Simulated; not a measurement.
BCl₃ on several surfaces: where does it stick?

Plane-wave DFT, PBE+D3(BJ), scalar-relativistic PAW potentials, cutoff 420 eV, no spin-orbit coupling; no spin polarisation. One BCl₃ on the relaxed slab of each surface, relaxed from 2 to 3 starts; the lowest end is kept. E_ads counts from the clean slab and the free molecule, negative is bound, no zero-point or thermal terms.

```csv
surface,area per molecule (Å²),slab thickness (Å)
"TiC (Fm-3m)(111), top plane Ti",32,6.2
"Al (Fm-3m)(100), top plane Al",32,6.0
"HfO₂ (Fm-3m)(110), top plane HfO2",73,5.4
"MoS₂ (R3m)(001), top plane S",34,3.1
"Ti (P6_3/mmc)(001), top plane Ti",29,6.9
```

Order the surfaces by binding, and say what becomes of the molecule.

| surface | E_ads (eV) | ends as | lowest atom over the slab (Å) |
| --- | --- | --- | --- |
| TiC (Fm-3m)(111), top plane Ti | -5.45 | BCl + Cl + Cl | 1.57 |
| Ti (P6_3/mmc)(001), top plane Ti | -4.82 | BCl + Cl + Cl | 1.27 |
| HfO₂ (Fm-3m)(110), top plane HfO2 | -3.25 | one piece | 1.37 |
| MoS₂ (R3m)(001), top plane S | -0.54 | one piece | 3.32 |
| Al (Fm-3m)(100), top plane Al | -0.34 | one piece | 3.60 |

What does that mean for selective growth or etching at 400 K?

Where it stays in one piece the residence time is τ = 10⁻¹³ s × exp(−E_ads/k_BT): HfO₂ (Fm-3m)(110), top plane HfO2 10^28 s, MoS₂ (R3m)(001), top plane S 10^-6 s, Al (Fm-3m)(100), top plane Al 10^-9 s. Times of over a second mean that it doesn't desorb within a process step: it stays, reacts or is displaced. Where it came apart without a barrier in the relaxation, the energy is that of a reaction, and the way back is recombination. The spread of 5.11 eV between the strongest and the weakest surface is 148 k_BT, which favours TiC (Fm-3m)(111), top plane Ti. Selectivity in a process also hangs on barriers, coverage, defects and the groups that really cover the surface; few starts were tried, so lower ends can exist.

Spin-orbit coupling, left out, matters for the members with heavy elements. Spin was left out for Al (Fm-3m)(100), top plane Al, where a magnetic state may lie lower. Slabs are thin, meshes coarse (errors of a tenth or two of an eV), and their faces ideal or simply closed, not reconstructed as in a reactor.

Cost: about 570 core-minutes for the runs cited, on AMD EPYC 9R45 (Zen 5), Intel Xeon 6975P-C (Granite Rapids), Arm Neoverse V1 and other processors (shared hosts).